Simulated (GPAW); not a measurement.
# TePb: relaxation of cell and atoms with PBE+D4

The system is TePb.

```
Pb Te
1.0
     4.00229    0.00000    0.00000
     0.00000    4.00229    0.00000
     0.00000    0.00000    4.00229
Pb Te
1 1
Cartesian
  0.0000 0.0000 0.0000
  2.0011 2.0011 2.0011
```

Measurements of this composition are mostly on another form, of space group No. 225.

```
Program             : GPAW 26.7.0
Task                : relaxation of cell and atoms
Functional          : PBE
Dispersion          : D4
Potentials or basis : GPAW PAW data sets (gpaw-data 1.2.1)
Cutoff              : 600 eV
Basis               : pw
k mesh              : 7 × 7 × 7
Occupations         : fermi-dirac, width 0.05 eV
Spin                : no spin polarisation
Target pressure     : 5 GPa
Maxiter             : 150
Optimizer           : BFGS
Fmax                : 0.01 eV/Å
Max steps           : 40
Target pressure     : 5 GPa
Convergence         : density=1e-05 forces=0.0001
```

```
Relaxed volume                                         : 27.45 Å³/atom
Relaxed cell                                           : a = 3.800 Å, b = 3.800 Å, c = 3.800 Å, α = 90.00°, β = 90.00°, γ = 90.00°
Space group after relaxing (to 0.05 Å)                 : Pm-3m (No. 221)
Energy change on relaxing (the enthalpy is what falls) : +54.0 meV/atom
Ionic steps                                            : 7
Pressure after relaxing                                : 5.0 GPa
Band gap on the k mesh                                 : none (metal or under the smearing width)
Dispersion energy per atom                             : -0.524 eV
```

The path:
| step | energy change (eV) | largest force (eV/Å) | pressure (GPa) | volume (Å³) |
| --- | --- | --- | --- | --- |
| 1 | 0.0000 | 0.0000 | 3.08 | 64.11 |
| 2 | 0.0129 | 0.0000 | 3.89 | 63.58 |
| 3 | 0.0235 | 0.0000 | 0.75 | 62.88 |
| 4 | 0.0225 | 0.0000 | -0.62 | 61.94 |
| 5 | 0.0380 | 0.0000 | 2.11 | 58.02 |
| 6 | 0.1170 | 0.0000 | 5.29 | 54.61 |
| 7 | 0.1080 | 0.0000 | 5.00 | 54.89 |

Final structure:
```
CELL_PARAMETERS angstrom
3.80042 0.00000 0.00000
0.00000 3.80042 0.00000
0.00000 0.00000 3.80042
ATOMIC_POSITIONS crystal
Pb 0.00000 0.00000 0.00000
Te 0.50000 0.50000 0.50000
```

Levels at points of the mesh, in eV from the Fermi level:
| k point | band 8 | band 9 | band 10 | band 11 | band 12 | band 13 |
| --- | --- | --- | --- | --- | --- | --- |
| (0.00, 0.00, 0.00) | -1.87 | -1.87 | -1.87 | 3.89 | 3.89 | 6.42 |

It took 100 s on 1 thread of Arm Neoverse V1, with other jobs on the host, peak memory 0.24 GiB.

Caveat: the real-space grid changes only in steps as the cell moves; pairwise dispersion overbinds metals, which lowers pressure and volume. Spin-orbit coupling is left out, which matters for the levels of Pb, Te.
